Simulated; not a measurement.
**Response of ScPt3 to small distortions**

```xyz
4
Lattice="3.9540 0.0000 0.0000 0.0000 3.9540 0.0000 0.0000 0.0000 3.9540" Properties=species:S:1:pos:R:3 pbc="T T T"
Sc    0.0000    0.0000    0.0000
Pt    0.0000    1.9770    1.9770
Pt    1.9770    0.0000    1.9770
Pt    1.9770    1.9770    0.0000
```

Atoms are numbered in the order listed.

The conventional cell has a = 3.954 Å, b = 3.954 Å, c = 3.954 Å, α = 90.00°, β = 90.00°, γ = 90.00°. Sc (atom 1) has 12 Pt at 2.80 Å as nearest neighbours. Pt (atom 2) is surrounded by 4 Sc at 2.80 Å and 8 Pt at 2.80 Å.

The cell is COD entry 1523300, as deposited and not checked against the literature; nothing was relaxed.

Spin polarisation is left out, and whether a magnetic state lies lower isn't shown here.

Spin–orbit coupling is left out, though it moves levels of the heavy atoms by tenths of an eV or more.

Theory: DFT, PBEsol, all-electron LAPW, scalar-relativistic.

The runs use a Γ-centred 9×9×9 k mesh, Fermi–Dirac smearing of 0.03 eV, basis error target 0.5 meV/atom, no spin polarisation.

The unchanged cell is at -0.26 GPa.

In a metal, stresses and small energies carry noise from the k mesh.

x, y and z are the Cartesian axes of the cell as listed; fractional coordinates follow a strain, and an engineering shear is twice the off-diagonal strain component.

(1) With this change (equal xy, yz and zx engineering shear strains of -2 %), what becomes of the energy and stress?

(2) With this change (equal xy, yz and zx engineering shear strains of -1 %), what becomes of the energy and stress?

(3) With this change (equal xy, yz and zx engineering shear strains of +1 %), what becomes of the energy and stress?

(4) With this change (equal xy, yz and zx engineering shear strains of +2 %), what becomes of the energy and stress?

## Answers

(1) Energy change +8 meV/atom; stress change (xx, yy, zz, yz, xz, xy) 0.34, 0.34, 0.34, 2.58, 2.58, 2.58 GPa, compression positive.

(2) Energy change +2 meV/atom; stress change (xx, yy, zz, yz, xz, xy) 0.09, 0.09, 0.09, 1.29, 1.29, 1.29 GPa, compression positive.

(3) Energy change +2 meV/atom; stress change (xx, yy, zz, yz, xz, xy) 0.09, 0.09, 0.09, -1.30, -1.30, -1.30 GPa, compression positive.

(4) Energy change +7 meV/atom; stress change (xx, yy, zz, yz, xz, xy) 0.35, 0.35, 0.35, -2.61, -2.61, -2.61 GPa, compression positive.

Time and hardware: 5 timed runs behind this (inputs of 4 atoms) took 2.9 to 4 min of wall time each (median 3.9 min), on one thread of Arm Neoverse V1. Launch command: `dft run input.yaml --threads 1 --pin off --max-ram 4096MiB --backend cpu --events-out ev --progress --plain --runs-dir out`. The hosts were shared, and the program was a development build.
